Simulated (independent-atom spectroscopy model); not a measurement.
**X-ray fluorescence of BaGeF₆**

Material: BaGeF₆, density 4.934 g/cm³ (from a cell in the Crystallography Open Database). Calculated with the Sherman equation for a thick sample under monochromatic light: primary fluorescence only, ideal detector. Only a fixed set of main lines is modelled (Kα, Kβ; from Sc Lℓ, Lη, Lα, Lβ1-4,6,15, Lγ1-3; from Gd Mα and Mβ, which are rough), and Siegbahn partners within 80 eV are merged at their weighted mean. Lines under 1 keV or 0.3 % are left out.

Conditions: 17.479 keV photons, incidence 60°, take-off 40° from the surface.

```tsv
energy (keV)	assignment	relative intensity	depth (μm)
4.465	Ba Lα1,2	4.6	4.9
4.827	Ba Lβ1	3.2	5.9
4.897	Ba Lβ3,4	2.0	6.1
5.157	Ba Lβ2,15	1.0	6.8
5.531	Ba Lγ1	0.37	4.2
9.876	Ge Kα1,2	100.0	11
10.980	Ge Kβ1,3	17.8	14
11.101	Ge Kβ2	0.40	14
```

The depth is the 1/e sampling depth of each line in this geometry.

No peak is listed for F: its lines are not excited, lie outside the range or fall under the cut.
